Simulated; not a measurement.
**Band structure of NaRuO$_{2}$**

```
Na Ru O
1.0
     1.50920    0.87134    5.49763
    -1.50920    0.87134    5.49763
     0.00000   -1.74267    5.49763
Na Ru O
1 1 2
Direct
  0.00000 0.00000 0.00000
  0.50000 0.50000 0.50000
  0.23500 0.23500 0.23500
  0.76500 0.76500 0.76500
```

Atoms are numbered in the order listed.

The cell is COD entry 4343904, as deposited and not checked against the literature; nothing was relaxed.

Spin polarisation is left out, and whether a magnetic state lies lower isn't shown here.

The calculation used DFT, PBE, all-electron LAPW, scalar-relativistic.

Settings: a Γ-centred 16×16×16 k mesh, Fermi–Dirac smearing of 0.03 eV, basis error target 1 meV/atom, no spin polarisation.

Points in fractions of the reciprocal vectors of this cell: Γ (0, 0, 0), T (0.5, 0.5, 0.5), H2 (0.817, 0.183, 0.5), H0 (0.5, -0.183, 0.183), L (0.5, 0, 0), S0 (0.342, -0.342, 0), S2 (0.658, 0, 0.342), F (0.5, 0, 0.5). The path joins them by straight lines in the order Γ–T–H2–H0–L–Γ–S0–S2–F; legs that retrace an earlier one aren't tabulated. Energies are in eV from the Fermi level.

Task: Metal or insulator at this level of theory?

Result: No gap opens: metallic or semimetallic.

Task: Tabulate bands 27 to 33, counted from the lowest band of the run, along the path.

Result: 
```csv
k (1/Å),point,band 27,band 28,band 29,band 30,band 31,band 32,band 33
0.00,Γ,-3.25,-1.53,-1.53,-0.46,2.29,2.50,2.50
0.14,,-3.26,-1.53,-1.53,-0.42,2.46,2.51,2.51
0.29,,-3.28,-1.53,-1.53,-0.35,2.53,2.53,2.95
0.43,,-3.30,-1.53,-1.53,-0.31,2.55,2.55,3.65
0.57,T,-3.31,-1.52,-1.52,-0.29,2.56,2.56,4.25
0.90,,-3.83,-1.24,-1.18,-0.17,1.83,2.49,4.97
1.23,,-3.69,-1.05,-0.86,0.05,1.63,2.31,5.87
1.56,,-4.03,-1.07,-0.52,0.03,2.28,2.32,6.64
1.89,H2,-4.48,-1.02,-0.21,-0.12,2.43,2.45,7.55
1.99,,-4.50,-1.02,-0.19,-0.13,2.42,2.46,7.61
2.09,,-4.50,-1.01,-0.17,-0.14,2.42,2.46,7.63
2.19,,-4.50,-1.02,-0.19,-0.13,2.42,2.46,7.61
2.29,H0,-4.48,-1.02,-0.21,-0.12,2.43,2.45,7.55
2.48,,-4.56,-1.01,-0.16,-0.12,2.34,2.50,7.88
2.67,,-4.46,-1.21,-0.12,-0.06,2.41,2.50,7.83
2.86,,-4.37,-1.58,-0.13,0.09,2.46,2.63,7.69
3.05,L,-4.02,-1.81,-0.13,0.15,2.43,2.76,7.61
3.36,,-4.12,-1.67,-0.19,0.11,2.05,2.67,6.32
3.66,,-3.57,-1.44,-0.49,-0.11,1.69,2.52,4.66
3.97,,-3.53,-1.37,-1.09,-0.38,2.07,2.48,3.07
4.27,Γ,-3.25,-1.53,-1.53,-0.46,2.29,2.50,2.50
4.63,,-3.47,-1.16,-1.14,-0.35,2.12,2.34,3.28
4.98,,-3.67,-1.01,-0.64,0.02,2.05,2.22,5.10
5.34,,-4.32,-0.98,-0.29,-0.02,2.12,2.61,6.95
5.69,S0,-4.50,-1.01,-0.17,-0.14,2.42,2.46,7.63
5.79,,-4.51,-1.01,-0.17,-0.14,2.41,2.47,7.66
5.89,,-4.52,-1.01,-0.17,-0.14,2.40,2.47,7.67
5.98,,-4.51,-1.01,-0.17,-0.14,2.41,2.47,7.66
6.08,S2,-4.50,-1.01,-0.17,-0.14,2.42,2.46,7.63
6.24,,-4.32,-1.15,-0.15,-0.15,2.41,2.55,7.20
6.41,,-4.19,-1.45,-0.16,-0.03,2.51,2.62,6.67
6.57,,-4.15,-1.82,-0.14,0.10,2.64,2.68,6.17
6.74,F,-4.03,-2.01,-0.13,0.15,2.64,2.78,5.96
```

Time and hardware: the run behind this (4 atoms in its input) needed 4.1 min on one thread (processor not recorded). The program was a development build.
